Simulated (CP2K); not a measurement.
TiRu:

```
Ru Ti
1.0
     3.06700    0.00000    0.00000
     0.00000    3.06700    0.00000
     0.00000    0.00000    3.06700
Ru Ti
1 1
Direct
  0.00000 0.00000 0.00000
  0.50000 0.50000 0.50000
```

| Property | Result |
| --- | --- |
| Program | CP2K 2026.2 |
| Task | single point |
| Functional | PBE |
| Potentials or basis | POTENTIAL_UZH Ru GTH-PBE-q16, Ti GTH-PBE-q12; TZVP-MOLOPT-PBE-GTH basis |
| Density cutoff | 6123 eV |
| k mesh | 9 × 9 × 9 |
| Occupations | fermi-dirac, width 0.05 eV |
| Spin | no spin polarisation |

On this cell: pressure 4.3 GPa; largest force zero by symmetry; band gap on the k mesh none (metal or under the smearing width).

The same run follows on a disturbed copy (atoms moved at random, drawn with an rms of 0.05 Å):

```
Ru Ti
1.0
     3.06700    0.00000    0.00000
     0.00000    3.06700    0.00000
     0.00000    0.00000    3.06700
Ru Ti
1 1
Direct
  0.98880 0.01720 0.99816
  0.48661 0.48648 0.50105
```

Problem. What does the disturbed cell give?

Solution. The energy (extrapolated to zero smearing) moves by +14.0 meV/atom; pressure 4.9 GPa; largest force 0.580 eV/Å; band gap on the k mesh none (metal or under the smearing width).

Forces on the atoms (eV/Å):
```
Ru  -0.041 -0.576  0.055
Ti   0.037  0.573 -0.058
```

Stress tensor (GPa, compression positive):
```
 4.98  0.03  0.00
 0.03  4.72 -0.04
 0.00 -0.04  5.02
```

Caveats: the basis of atomic orbitals isn't converged, which shifts pressures, moduli and gaps.

Of two timed runs behind this (PBE single point; inputs of 2 atoms), the shorter took 95 s of wall time and the longer 2.7 min, on one thread of Arm Neoverse V1. Launch command: `OMP_NUM_THREADS=1 cp2k.psmp -i tiru_scf.inp -o tiru_scf.out`. The hosts were shared with other jobs.
